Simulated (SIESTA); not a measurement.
Write an ASE script for SIESTA 5.4.2 that does the following.

- Task: band structure
- Functional: PBE
- Potentials or basis: PseudoDojo 0.4 standard (PBE files)
- Basis: DZP (energy shift 0.003 Ry; two zetas on semicore shells)
- Grid cutoff: 800 Ry
- Energy shift: 0.003 Ry
- k mesh: 8 × 8 × 1
- Occupations: fermi-dirac, width 0.05 eV
- Spin: no spin polarisation
- dipole correction: yes

The structure of Mg4Cd3 lies in Mg4Cd3.cif:

```cif
data_Mg4Cd3
_cell_length_a 3.31428776
_cell_length_b 3.31428776
_cell_length_c 26.50661535
_cell_angle_alpha 90.00000000
_cell_angle_beta 90.00000000
_cell_angle_gamma 90.00000000
_space_group_name_H-M_alt 'P1'
_space_group_name_Hall 'P 1'
_space_group_IT_number 1
loop_
_space_group_symop_operation_xyz
'x,y,z'
loop_
_atom_site_label
_atom_site_type_symbol
_atom_site_symmetry_multiplicity
_atom_site_Wyckoff_symbol
_atom_site_fract_x
_atom_site_fract_y
_atom_site_fract_z
_atom_site_occupancy
Mg1 Mg 1 a 0.5000000000 0.5000000000 0.2829482339 1
Cd1 Cd 1 a 0.0000000000 0.0000000000 0.3552988226 1
Mg2 Mg 1 a 0.5000000000 0.5000000000 0.4276494113 1
Cd2 Cd 1 a 0.0000000000 0.0000000000 0.5000000000 1
Mg3 Mg 1 a 0.5000000000 0.5000000000 0.5723505887 1
Cd3 Cd 1 a 0.0000000000 0.0000000000 0.6447011774 1
Mg4 Mg 1 a 0.5000000000 0.5000000000 0.7170517661 1
```

The input as run:

run.py

```python
from ase.io import read
from ase.calculators.siesta import Siesta
from ase.units import Ry, GPa

atoms = read("Mg4Cd3.cif")

fdf = {
    'SCFMustConverge': False,
    'OccupationFunction': 'FD',
    'ElectronicTemperature': '0.05 eV',
    'Slab.DipoleCorrection': 'vacuum',
    'MaxSCFIterations': '120',
    'SCF.Mixer.Method': 'Pulay',
    'SCF.Mixer.Weight': '0.25',
    'SCF.Mixer.History': '8',
    'SCF.DM.Tolerance': '5.0e-05',
    'SCF.H.Tolerance': '1.0e-03 eV',
    'WriteForces': 'true',
    'Charge.Mulliken': 'end',
    'Charge.Hirshfeld': 'end',
    'Charge.Voronoi': 'end',
    'SaveRho': 'true',
    'SaveElectrostaticPotential': 'true',
    'BandLinesScale': 'ReciprocalLatticeVectors',
    'BandLines': ['  1    0.000000   0.000000   0.000000  \\Gamma', ' 11    0.000000   0.500000   0.000000  X', ' 11    0.500000   0.500000   0.000000  M', ' 16    0.000000   0.000000   0.000000  \\Gamma', '  2    0.000000   0.000000   0.500000  Z', ' 11    0.000000   0.500000   0.500000  R', ' 11    0.500000   0.500000   0.500000  A', ' 16    0.000000   0.000000   0.500000  Z', '  1    0.000000   0.500000   0.000000  X', '  2    0.000000   0.500000   0.500000  R', '  1    0.500000   0.500000   0.000000  M', '  2    0.500000   0.500000   0.500000  A'],
    'PAO.Basis': ['Mg.1 4', 'n=2 0 2', '  2.604 0.000', 'n=3 0 2', '  8.245 0.000', 'n=2 1 2', '  2.943 0.000', 'n=3 1 1', '  8.245', 'Cd.2 5', 'n=4 0 2', '  2.625 0.000', 'n=5 0 2', '  7.565 0.000', 'n=4 1 2', '  2.973 0.000', 'n=5 1 1', '  7.565', 'n=4 2 2', '  4.575 0.000'],
}
calc = Siesta(
    label="Mg4Cd3",
    command="siesta < PREFIX.fdf > PREFIX.out",
    pseudo_path="pseudos",
    pseudo_qualifier="",
    xc=('GGA', 'PBE'),
    basis_set="DZP",
    mesh_cutoff=800 * Ry,
    energy_shift=0.003 * Ry,
    kpts=[8, 8, 1],
    spin="non-polarized",
    fdf_arguments=fdf,
)
atoms.calc = calc

print(f"energy = {atoms.get_potential_energy():.6f} eV")
free = atoms.get_potential_energy(force_consistent=True)
print(f"free energy = {free:.6f} eV")
print("forces (eV/A):")
print(atoms.get_forces(apply_constraint=False).round(6))
print("stress (GPa, Voigt order, tension positive):", (atoms.get_stress() / GPa).round(4))
```

Potentials or basis: PseudoDojo 0.4 standard (PBE files), DZP (energy shift 0.003 Ry; two zetas on semicore shells).

Run with:

```console
$ python run.py
```

It gave:

The largest force is 0.183 eV/Å. The band gap on the k mesh is none (metal or under the smearing width), the hirshfeld charges are Mg -0.00, -0.02; Cd +0.01, +0.02 e and the voronoi charges are Mg +0.01; Cd -0.01 e. The work function is 3.46 eV.

Caveat: Mulliken charges of long-ranged orbitals can have an unphysical sign; the basis of atomic orbitals isn't converged, which shifts pressures, moduli and gaps.

Run time: 96 s on 1 thread of Arm Neoverse V2, with other jobs on the host, peak memory 0.62 GiB.
